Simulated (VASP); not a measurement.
RbFeF3:

```xyz
5
Lattice="4.2207 0.0000 0.0000 0.0000 4.2207 0.0000 0.0000 0.0000 4.2207" Properties=species:S:1:pos:R:3 pbc="T T T"
Rb    0.0000    0.0000    0.0000
Fe    2.1103    2.1103    2.1103
F     2.1103    2.1103    0.0000
F     2.1103    0.0000    2.1103
F     0.0000    2.1103    2.1103
```

The cell comes from a database or a generator and needn't be the stable form of this composition.

- Program: VASP 6.6.1
- Task: single point
- Functional: PBE
- Potentials or basis: VASP PAW PBE potentials, release 64 (Rb_sv, Fe, F)
- Cutoff: 520 eV
- k mesh: 6 × 6 × 6
- Occupations: fermi-dirac, width 0.05 eV
- Spin: collinear spin, ferromagnetic start
- Starting moments: [0.0, 3.0, 0.0, 0.0, 0.0] μB

On this cell: pressure -0.3 GPa; largest force zero by symmetry; net moment 4.00 μB per cell; site moments Rb -0.00; Fe +3.67; F +0.08 μB; band gap on the k mesh none (metal or under the smearing width).

The same run follows on a disturbed copy (atoms moved at random, drawn with an rms of 0.05 Å):

```
CELL_PARAMETERS angstrom
4.22070 0.00000 0.00000
0.00000 4.22070 0.00000
0.00000 0.00000 4.22070
ATOMIC_POSITIONS crystal
Rb 0.01045 0.00748 0.99050
Fe 0.50715 0.49594 0.49859
F 0.49278 0.51270 0.00585
F 0.49899 0.01501 0.49961
F 0.99310 0.50537 0.49064
```

Task: What does the disturbed cell give?

Result: The energy (extrapolated to zero smearing) moves by +7.1 meV/atom; pressure 0.1 GPa; largest force 0.542 eV/Å; net moment 4.00 μB per cell; site moments Rb -0.00; Fe +3.67; F +0.08 μB; band gap on the k mesh none (metal or under the smearing width).

Forces on the atoms (eV/Å):
```
Rb  -0.090 -0.033  0.065
Fe  -0.293  0.452  0.058
F    0.084 -0.050 -0.242
F    0.025 -0.389  0.019
F    0.274  0.019  0.100
```

Stress tensor (GPa, compression positive):
```
 0.15  0.06 -0.02
 0.06  0.29 -0.04
-0.02 -0.04 -0.10
```

Caveats: a cell with one magnetic atom can't hold antiferromagnetic order, which such compounds often take; semilocal functionals often make such compounds metallic where correlation or magnetic order opens a gap, which also shifts bond lengths.

Of two timed runs behind this (PBE single point; inputs of 5 atoms), the shorter took 48 s of wall time and the longer 9.5 min, on one MPI rank of Intel Xeon 6975P-C (Granite Rapids). Launch command: `mpirun -np 1 vasp_std > vasp.out`. The hosts were shared, so the times are rough.
